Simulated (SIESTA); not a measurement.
The system is TiMoAs2.

```
Mo As Ti
1.0
     3.41950    0.00000    0.00000
     0.00000    6.44744    0.00000
     0.00000    0.00000    6.11191
Mo As Ti
2 4 2
Direct
  0.50000 0.06083 0.99215
  0.50000 0.93917 0.49215
  0.00000 0.82521 0.19943
  0.00000 0.17479 0.69943
  0.50000 0.68039 0.80391
  0.50000 0.31961 0.30391
  0.00000 0.43523 0.00450
  0.00000 0.56477 0.50450
```

The cell comes from a database or a generator and needn't be the stable form of this composition.

- Program: SIESTA 5.4.2
- Task: single point
- Functional: PBEsol
- Potentials or basis: PseudoDojo 0.4 standard (PBEsol files)
- Basis: DZP (energy shift 0.003 Ry; two zetas on semicore shells)
- Grid cutoff: 800 Ry
- Energy shift: 0.003 Ry
- k mesh: 8 × 4 × 5
- Occupations: fermi-dirac, width 0.05 eV
- Spin: no spin polarisation

On this cell: pressure -2.6 GPa; largest force 0.191 eV/Å; band gap on the k mesh none (metal or under the smearing width).

The same run follows on a disturbed copy (atoms moved at random, drawn with an rms of 0.05 Å):

```
CELL_PARAMETERS angstrom
3.41950 0.00000 0.00000
0.00000 6.44744 0.00000
0.00000 0.00000 6.11191
ATOMIC_POSITIONS crystal
Mo 0.51050 0.05797 0.99033
Mo 0.49584 0.94248 0.49406
As 0.99462 0.82940 0.19742
As 0.99893 0.17328 0.69325
As 0.50070 0.67494 0.79994
As 0.50184 0.31727 0.29473
Ti 0.00819 0.43609 0.00200
Ti 0.00360 0.56795 0.50402
```

Question: What does the disturbed cell give?

Answer: The energy (extrapolated to zero smearing) moves by +8.3 meV/atom; pressure -2.2 GPa; largest force 0.659 eV/Å; band gap on the k mesh none (metal or under the smearing width).

Forces in eV/Å, atoms in the order of the input:
```
Mo  -0.465  0.132 -0.331
Mo   0.126 -0.428 -0.332
As   0.300 -0.389  0.060
As   0.111  0.506  0.300
As   0.089  0.292  0.159
As   0.095  0.261  0.598
Ti  -0.226 -0.118 -0.135
Ti  -0.028 -0.257 -0.320
```

Stress tensor (GPa, compression positive):
```
-2.64 -0.31  0.04
-0.31 -2.37 -0.02
 0.04 -0.02 -1.46
```

Caveats: the basis of atomic orbitals isn't converged, which shifts pressures, moduli and gaps.

Of two timed runs behind this (PBEsol single point; inputs of 8 atoms), the shorter took 3.2 min of wall time and the longer 3.7 min, on one thread of AMD EPYC 9R45 (Zen 5). Launch command: `siesta TiMoAs2.fdf > TiMoAs2.out 2>&1`. The hosts were shared, so the times are rough.
